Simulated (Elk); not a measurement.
CaGe2: equation of state with PBE

Crystal: CaGe2.

```xyz
3
Lattice="1.9877 1.1476 5.2476 -1.9877 1.1476 5.2476 0.0000 -2.2952 5.2476" Properties=species:S:1:pos:R:3 pbc="T T T"
Ge    0.0000    0.0000    3.1718
Ge    0.0000    0.0000   12.5710
Ca    0.0000    0.0000    0.0000
```

The cell comes from a database or a generator and needn't be the stable form of this composition.

```json
{
 "Program": "Elk 11.2.3 (patched build)",
 "Task": "equation of state",
 "Functional": "PBE",
 "Potentials or basis": "APW+lo converged",
 "rgkmax": "10",
 "k mesh": "8 × 8 × 8",
 "Occupations": "fermi-dirac, width 0.05 eV",
 "Spin": "no spin polarisation"
}
```

```yaml
Equilibrium_volume: 24.51 Å³/atom
Bulk_modulus_at_fixed_shape_and_positions: 51 GPa
Pressure_derivative_of_the_bulk_modulus: 5.0
```

Energy against volume, from the lowest point:
| volume (Å³/atom) | energy (meV/atom) |
| --- | --- |
| 22.504 | 31.02 |
| 22.983 | 17.26 |
| 23.461 | 7.79 |
| 23.940 | 2.17 |
| 24.419 | 0.00 |
| 24.898 | 0.88 |
| 25.377 | 4.44 |

All runs of the series together: 19 min on 4 threads of Arm Neoverse V2, on a shared host.

Caveat: the cell was scaled at fixed shape and fractional positions, which overstates the stiffness of a crystal with free parameters, most of all of layers and chains.
